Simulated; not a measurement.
# NbN (P-6m2): one cell, many starting occupations (series 2), part 2 of 2

Task: map the metastable states of NbN (P-6m2) by varying the start. Cell and atoms stay fixed.

DFT PBE+U (U_eff = 1 eV on Nb d), plane waves, PAW.

## 4. Random orbitals: single harmonics, first filling

input.yaml

```yaml
crystal:
  lattice:
    - [2.93999649, 0.0, 0.0]
    - [-1.46999825, 2.54611165, 0.0]
    - [0.0, 0.0, 2.7899986]
  atoms:
    - { symbol: Nb, position: [0.0, 0.0, 0.5], spin: 2.0 }
    - { symbol: "N", position: [0.6666666667, 0.3333333333, 0.0] }
basis:
  ecutwfc: 420
  ecutrho_ratio: 4
kpoints:
  mp_grid: { grid: [7, 7, 7] }
hamiltonian:
  xc: pbe
  hubbard:
    sites:
      - { site: 0, l: d, u_eff: 1.0, starting_ns: [{ spin: up, occupation_matrix: s0up }, { spin: down, occupation_matrix: s0down }] }
    occupation_matrices:
      s0up:
        matrix:
          - [0.97, 0.0, 0.0, 0.0, 0.0]
          - [0.0, 0.02, 0.0, 0.0, 0.0]
          - [0.0, 0.0, 0.97, 0.0, 0.0]
          - [0.0, 0.0, 0.0, 0.02, 0.0]
          - [0.0, 0.0, 0.0, 0.0, 0.02]
      s0down:
        matrix:
          - [0.02, 0.0, 0.0, 0.0, 0.0]
          - [0.0, 0.02, 0.0, 0.0, 0.0]
          - [0.0, 0.0, 0.02, 0.0, 0.0]
          - [0.0, 0.0, 0.0, 0.02, 0.0]
          - [0.0, 0.0, 0.0, 0.0, 0.02]
    ns_hold: { iters: 12 }
scf:
  occupations: { method: gaussian, width: 0.05 }
  lower_state_search: "off"
  max_iter: 150
output:
  forces: true
  stress: true
  eigenvalues: true
  populations: true
  hubbard: { sites: [{ site: 0, l: d }] }
magnetization:
  spin_polarized: true
```

The typed matrices put 0.97 on the chosen orbitals and 0.02 on the others, and are held for 12 cycles.

Launch:

```console
$ dft run input.yaml --threads 2 --pin off --max-ram 3072MiB --backend cpu --events-out ev --progress --plain --runs-dir out
```

Standard output, cut to the lines that bear on the results:

```text
Warning: crystal.symmetry: narrowed to the stabiliser of the occupation matrices — unitary ops 12 → 4; lowered by the specified shell (site 0, l: d); largest admitted image defect 1.9e-9, smallest excluded 7.1e-1 — at a splitting's scale: the group the occupation matrices' own texture admits
Warning: RAYON_NUM_THREADS=2 ignored (pool sized by the plan → 2); use --threads N
Nb: projections on atomic orbitals take those of the free atom [Ar 3d10] 4s2 4p6 4d4 5s1, of charge +0.00 (hamiltonian.pseudopotentials.projection_atoms); the dataset's partial waves leave at most 4.9e-6 of an orbital's norm unspanned inside its sphere
N: projections on atomic orbitals take those of the free atom [He] 2s2 2p3, of charge +0.00 (hamiltonian.pseudopotentials.projection_atoms); the dataset's partial waves leave at most 9.3e-9 of an orbital's norm unspanned inside its sphere
[...]
Pseudopotentials: kind: paw
Pseudopotential: Nb, paw, valence charge 13, recommended cutoff 420 eV (normal), Nb.paw
Pseudopotential: N, paw, valence charge 5, recommended cutoff 420 eV (normal), N.paw
Functional definition: PBE
[...]
Crystal: 2 atoms, lattice volume = 20.885 Å³
Basis set: ecut = 420 eV, 405 PW (Γ), exchange–correlation on 40×40×40 points (8 copies of the dense FFT grid, shifted against one another)
[...]
WARN: the starting moments were not kept: the SCF closed with an absolute magnetisation of 1.0e-6 μB, where they sum to 2 μB in size (1 site). That is at most 0.1 of that sum. Measured as dr2_m measures the in/out step, that magnetisation stands 2.6e-13 eV from none, at or under the [...]
WARN: hamiltonian.hubbard: on 2 of 2 specified blocks the occupation matrix of this SCF's result fails the test of the specified filling. At site 0 ↑ (sites count from 0 in the list of atoms of the cell that this SCF solves) the least filled combination of the orbitals specified full has [...]
  atom   2  N      0.00000000     0.00000004    -0.00000000
[...]
--- Stress (GPa, compression-positive) ---
       12.073170       0.000000       0.000000
        0.000000      12.073172      -0.000000
        0.000000      -0.000000      30.731775
  P = ⅓ Tr σ = 18.2927 GPa (182.927 kbar)
--- Band table (eV; the first three rows and the last of 128) ---
  k-point 0 ↑: bands = ["-35.5890", "-11.1977", "-11.0880", "-11.0880", "3.0383", "15.3551", "15.3551", "15.8847", "17.7121", "23.3717", "23.5281", "23.5281", "23.6360", "23.6360"]
[...]
Occupation matrices written to <dir>
--- Löwdin populations: 2 sites ---
  site symbol       q [e]    m [muB]
     0     Nb     12.3321    -0.0000
     1      N      5.5949     0.0000
  spilling = 0.004054 (of n_electrons = 18.000000)
--- Occupation matrices: 1 shell (run DFT+U table (all-electron-ortho-atomic); ε = 1.12e-4) ---
  Nb0 d_4D: site group D3h (-6m2)
  Nb0 d_4D up     Tr n = 1.9708  λ = 0.295 0.295 0.434 0.434 0.513  [2× xz 0.50 E''(1.00) | 2× x2-y2 0.50 E'(1.00) | z2 1.00 A1'(1.00)]
  Nb0 d_4D dn     Tr n = 1.9708  λ = 0.295 0.295 0.434 0.434 0.513  [2× xz 0.50 E''(1.00) | 2× x2-y2 0.50 E'(1.00) | z2 1.00 A1'(1.00)]
  specified occupation → Nb0 d_4D up: matrix, ‖Δ‖_F = 1.0401, Tr Δ = +0.0292, displaced = 1.1170, d_λ = 0.9049; orbital distance = 1.2247
  specified occupation → Nb0 d_4D dn: matrix, ‖Δ‖_F = 0.8584, Tr Δ = -1.8708, displaced = 0.9354, d_λ = 0.8584; orbital distance = 0.0000
  Tr n, λ and their labels are of the run-group-symmetrised matrices; stabiliser: 24 of 24 elements of G0×{1,Θ} (closed), max defect 6.5e-7 at τ = 2.4e-5
```

Wall time 6.3 s (2 threads of Arm Neoverse V2, shared host); peak memory 0.32 GiB.

Result: no gap, pressure 18.3 GPa, no moment over 0.05 μB in any sphere, largest force component 0.00 eV/Å, 4 symmetry operations imposed. The program reports that the typed filling wasn't kept.

The shells' filling, with natural orbitals sorted by occupation:

```tsv
shell	channel	electrons	over 0.8	0.2 to 0.8	under 0.2
Nb 4d (atom 1)	up	1.97	0	5	0
Nb 4d (atom 1)	down	1.97	0	5	0
```

## 5. Random orbitals: fully mixed, one electron fewer

Edit input.yaml of step 4 so:

```diff
@@ -6,3 +6,3 @@
   atoms:
-    - { symbol: Nb, position: [0.0, 0.0, 0.5], spin: 2.0 }
+    - { symbol: Nb, position: [0.0, 0.0, 0.5], spin: 1.0 }
     - { symbol: "N", position: [0.6666666667, 0.3333333333, 0.0] }
@@ -21,7 +21,7 @@
         matrix:
-          - [0.97, 0.0, 0.0, 0.0, 0.0]
-          - [0.0, 0.02, 0.0, 0.0, 0.0]
-          - [0.0, 0.0, 0.97, 0.0, 0.0]
-          - [0.0, 0.0, 0.0, 0.02, 0.0]
-          - [0.0, 0.0, 0.0, 0.0, 0.02]
+          - [0.4732, 0.29557, -0.17734, 0.26929, 0.18391]
+          - [0.29557, 0.21276, -0.11566, 0.17563, 0.11994]
+          - [-0.17734, -0.11566, 0.08939, -0.10538, -0.07196]
+          - [0.26929, 0.17563, -0.10538, 0.18002, 0.10928]
+          - [0.18391, 0.11994, -0.07196, 0.10928, 0.09463]
       s0down:
```

The typed matrices are held for 12 cycles.

Launch:

```console
$ dft run input.yaml --threads 2 --pin off --max-ram 3072MiB --backend cpu --events-out ev --progress --plain --runs-dir out
```

Standard output, cut to the lines that bear on the results:

```text
Warning: crystal.symmetry: narrowed to the stabiliser of the occupation matrices — unitary ops 12 → 1; lowered by the specified shell (site 0, l: d); largest admitted image defect 1.1e-16, smallest excluded 2.9e-1 — at a splitting's scale: the group the occupation matrices' own texture admits
Warning: RAYON_NUM_THREADS=2 ignored (pool sized by the plan → 2); use --threads N
Nb: projections on atomic orbitals take those of the free atom [Ar 3d10] 4s2 4p6 4d4 5s1, of charge +0.00 (hamiltonian.pseudopotentials.projection_atoms); the dataset's partial waves leave at most 4.9e-6 of an orbital's norm unspanned inside its sphere
N: projections on atomic orbitals take those of the free atom [He] 2s2 2p3, of charge +0.00 (hamiltonian.pseudopotentials.projection_atoms); the dataset's partial waves leave at most 9.3e-9 of an orbital's norm unspanned inside its sphere
[...]
[... 4 set-up lines as earlier in the session ...]
[...]
Crystal: 2 atoms, lattice volume = 20.885 Å³
Basis set: ecut = 420 eV, 405 PW (Γ), exchange–correlation on 40×40×40 points (8 copies of the dense FFT grid, shifted against one another)
[...]
WARN: the starting moments were not kept: the SCF closed with an absolute magnetisation of 3.2e-6 μB, where they sum to 1 μB in size (1 site). That is at most 0.1 of that sum. Measured as dr2_m measures the in/out step, that magnetisation stands 2.4e-12 eV from none, at or under the [...]
WARN: hamiltonian.hubbard: on 2 of 2 specified blocks the occupation matrix of this SCF's result fails the test of the specified filling. At site 0 ↑ (sites count from 0 in the list of atoms of the cell that this SCF solves) the least filled combination of the orbitals specified full has [...]
  atom   2  N     -0.00000036    -0.00000069     0.00000028
[...]
--- Stress (GPa, compression-positive) ---
       12.073207      -0.000002       0.000002
       -0.000002      12.073218      -0.000001
        0.000002      -0.000001      30.731832
  P = ⅓ Tr σ = 18.2928 GPa (182.928 kbar)
--- Band table (eV; the first three rows and the last of 344) ---
  k-point 0 ↑: bands = ["-35.5890", "-11.1977", "-11.0880", "-11.0880", "3.0383", "15.3551", "15.3551", "15.8847", "17.7121", "23.3717", "23.5281", "23.5281", "23.6360", "23.6360"]
[...]
Occupation matrices written to <dir>
--- Löwdin populations: 2 sites ---
  site symbol       q [e]    m [muB]
     0     Nb     12.3321     0.0000
     1      N      5.5949    -0.0000
  spilling = 0.004054 (of n_electrons = 18.000000)
--- Occupation matrices: 1 shell (run DFT+U table (all-electron-ortho-atomic); ε = 4.26e-4) ---
  Nb0 d_4D: site group D3h (-6m2)
  Nb0 d_4D up     Tr n = 1.9708  λ = 0.295 0.295 0.434 0.434 0.513  [2× xz 0.50 E''(1.00) | 2× x2-y2 0.50 E'(1.00) | z2 1.00 A1'(1.00)]
  Nb0 d_4D dn     Tr n = 1.9708  λ = 0.295 0.295 0.434 0.434 0.513  [2× xz 0.50 E''(1.00) | 2× x2-y2 0.50 E'(1.00) | z2 1.00 A1'(1.00)]
  specified occupation → Nb0 d_4D up: matrix, ‖Δ‖_F = 0.9241, Tr Δ = -0.9208, displaced = 1.0062, d_λ = 0.8379; orbital distance = 1.0227
  specified occupation → Nb0 d_4D dn: matrix, ‖Δ‖_F = 0.8584, Tr Δ = -1.8708, displaced = 0.9354, d_λ = 0.8584; orbital distance = 0.0000
  Tr n, λ and their labels are of the run-group-symmetrised matrices; stabiliser: 24 of 24 elements of G0×{1,Θ} (closed), max defect 2.1e-6 at τ = 9.0e-5
```

It took 17 s on 2 threads of Arm Neoverse V2, shared host; peak memory 0.41 GiB.

It ends with no gap, pressure 18.3 GPa, no moment over 0.05 μB in any sphere, largest force component 0.00 eV/Å, 1 symmetry operation imposed. The program reports that the typed filling wasn't kept.

The shells' filling, with natural orbitals sorted by occupation:

```tsv
shell	channel	electrons	over 0.8	0.2 to 0.8	under 0.2
Nb 4d (atom 1)	up	1.97	0	5	0
Nb 4d (atom 1)	down	1.97	0	5	0
```

## 6. Random orbitals: drawn by pairs, second filling

input.yaml

```yaml
crystal:
  lattice:
    - [2.93999649, 0.0, 0.0]
    - [-1.46999825, 2.54611165, 0.0]
    - [0.0, 0.0, 2.7899986]
  atoms:
    - { symbol: Nb, position: [0.0, 0.0, 0.5], spin: 0.3 }
    - { symbol: "N", position: [0.6666666667, 0.3333333333, 0.0] }
basis:
  ecutwfc: 420
  ecutrho_ratio: 4
kpoints:
  mp_grid: { grid: [7, 7, 7] }
hamiltonian:
  xc: pbe
  hubbard:
    sites:
      - { site: 0, l: d, u_eff: 1.0, starting_ns: [{ spin: up, occupation_matrix: s0up }, { spin: down, occupation_matrix: s0down }] }
    occupation_matrices:
      s0up:
        matrix:
          - [0.02, 0.0, 0.0, 0.0, 0.0]
          - [0.0, 0.02, 0.0, 0.0, 0.0]
          - [0.0, 0.0, 0.02, 0.0, 0.0]
          - [0.0, 0.0, 0.0, 0.02, 0.0]
          - [0.0, 0.0, 0.0, 0.0, 0.97]
      s0down:
        matrix:
          - [0.73413, 0.0, 0.41042, 0.0, 0.0]
          - [0.0, 0.02, 0.0, 0.0, 0.0]
          - [0.41042, 0.0, 0.25587, 0.0, 0.0]
          - [0.0, 0.0, 0.0, 0.02, 0.0]
          - [0.0, 0.0, 0.0, 0.0, 0.02]
    ns_hold: until_converged
scf:
  occupations: { method: gaussian, width: 0.05 }
  lower_state_search: "off"
  max_iter: 150
output:
  forces: true
  stress: true
  eigenvalues: true
  populations: true
  hubbard: { sites: [{ site: 0, l: d }] }
magnetization:
  spin_polarized: true
```

The typed matrices put 0.97 on the chosen orbitals and 0.02 on the others, and are held until the SCF converges, then released.

Launch:

```console
$ dft run input.yaml --threads 2 --pin off --max-ram 3072MiB --backend cpu --events-out ev --progress --plain --runs-dir out
```

Standard output, cut to the lines that bear on the results:

```text
Warning: crystal.symmetry: narrowed to the stabiliser of the occupation matrices — unitary ops 12 → 2; lowered by the specified shell (site 0, l: d); largest admitted image defect 3.7e-9, smallest excluded 7.1e-1 — at a splitting's scale: the group the occupation matrices' own texture admits
Warning: RAYON_NUM_THREADS=2 ignored (pool sized by the plan → 2); use --threads N
Nb: projections on atomic orbitals take those of the free atom [Ar 3d10] 4s2 4p6 4d4 5s1, of charge +0.00 (hamiltonian.pseudopotentials.projection_atoms); the dataset's partial waves leave at most 4.9e-6 of an orbital's norm unspanned inside its sphere
N: projections on atomic orbitals take those of the free atom [He] 2s2 2p3, of charge +0.00 (hamiltonian.pseudopotentials.projection_atoms); the dataset's partial waves leave at most 9.3e-9 of an orbital's norm unspanned inside its sphere
[...]
[... 4 set-up lines as earlier in the session ...]
[...]
Crystal: 2 atoms, lattice volume = 20.885 Å³
Basis set: ecut = 420 eV, 405 PW (Γ), exchange–correlation on 40×40×40 points (8 copies of the dense FFT grid, shifted against one another)
[...]
WARN: the starting moments were not kept: the SCF closed with an absolute magnetisation of 2.4e-6 μB, where they sum to 0.3 μB in size (1 site). That is at most 0.1 of that sum. Measured as dr2_m measures the in/out step, that magnetisation stands 1.6e-12 eV from none, at or under the [...]
WARN: hamiltonian.hubbard: on 2 of 2 specified blocks the occupation matrix of this SCF's result fails the test of the specified filling. At site 0 ↑ (sites count from 0 in the list of atoms of the cell that this SCF solves) the least filled combination of the orbitals specified full has [...]
  atom   2  N      0.00000000    -0.00000294    -0.00000041
[...]
--- Stress (GPa, compression-positive) ---
       12.073181      -0.000000      -0.000000
       -0.000000      12.073199      -0.000003
       -0.000000      -0.000003      30.731797
  P = ⅓ Tr σ = 18.2927 GPa (182.927 kbar)
--- Band table (eV; the first three rows and the last of 200) ---
  k-point 0 ↑: bands = ["-35.5890", "-11.1977", "-11.0880", "-11.0880", "3.0383", "15.3551", "15.3551", "15.8847", "17.7121", "23.3717", "23.5281", "23.5281", "23.6360", "23.6360"]
[...]
Occupation matrices written to <dir>
--- Löwdin populations: 2 sites ---
  site symbol       q [e]    m [muB]
     0     Nb     12.3321    -0.0000
     1      N      5.5949     0.0000
  spilling = 0.004054 (of n_electrons = 18.000000)
--- Occupation matrices: 1 shell (run DFT+U table (all-electron-ortho-atomic); ε = 2.63e-4) ---
  Nb0 d_4D: site group D3h (-6m2)
  Nb0 d_4D up     Tr n = 1.9708  λ = 0.295 0.295 0.434 0.434 0.513  [2× xz 0.50 E''(1.00) | 2× x2-y2 0.50 E'(1.00) | z2 1.00 A1'(1.00)]
  Nb0 d_4D dn     Tr n = 1.9708  λ = 0.295 0.295 0.434 0.434 0.513  [2× xz 0.50 E''(1.00) | 2× x2-y2 0.50 E'(1.00) | z2 1.00 A1'(1.00)]
  specified occupation → Nb0 d_4D up: matrix, ‖Δ‖_F = 0.9239, Tr Δ = -0.9208, displaced = 0.9968, d_λ = 0.8379; orbital distance = 1.4142
  specified occupation → Nb0 d_4D dn: matrix, ‖Δ‖_F = 0.8972, Tr Δ = -0.9208, displaced = 0.9817, d_λ = 0.8379; orbital distance = 0.7047
  Tr n, λ and their labels are of the run-group-symmetrised matrices; stabiliser: 24 of 24 elements of G0×{1,Θ} (closed), max defect 1.5e-6 at τ = 5.6e-5
```

Run time: 9.1 s. Hardware: 2 threads of Arm Neoverse V2, shared host; peak memory 0.35 GiB.

It ends with no gap, pressure 18.3 GPa, no moment over 0.05 μB in any sphere, largest force component 0.00 eV/Å, 2 symmetry operations imposed. The program reports that the typed filling wasn't kept.

The shells' filling, with natural orbitals sorted by occupation:

```tsv
shell	channel	electrons	over 0.8	0.2 to 0.8	under 0.2
Nb 4d (atom 1)	up	1.97	0	5	0
Nb 4d (atom 1)	down	1.97	0	5	0
```

## 7. Results

What follows sums up all 2 parts.

Energies count from the lowest free state and have the smearing extrapolated to zero.

| start | energy (meV/atom) | gap (eV) | pressure (GPa) | largest moment (μB) | SCF cycles | time |
| --- | --- | --- | --- | --- | --- | --- |
| random orbitals: fully mixed, first filling | 0.0 | metal | 18.3 | 0.00 | 17 | 11 s |
| random orbitals: single harmonics, first filling | 0.0 | metal | 18.3 | 0.00 | 24 | 6.3 s |
| random orbitals: single harmonics, first filling (earlier series) | 0.0 | metal | 18.3 | 0.00 | 23 | 7.1 s |
| random orbitals: drawn by pairs, second filling | 0.0 | metal | 18.3 | 0.00 | 24 | 9.1 s |
| random orbitals: single harmonics, second filling | 0.0 | metal | 18.3 | 0.00 | 28 | 8.1 s |
| random orbitals: fully mixed, one electron fewer | 0.0 | metal | 18.3 | 0.00 | 26 | 17 s |

The 6 free runs end within about 1 meV/atom of each other. The lowest state found need not be the ground state, and the geometry wasn't relaxed for any of them.
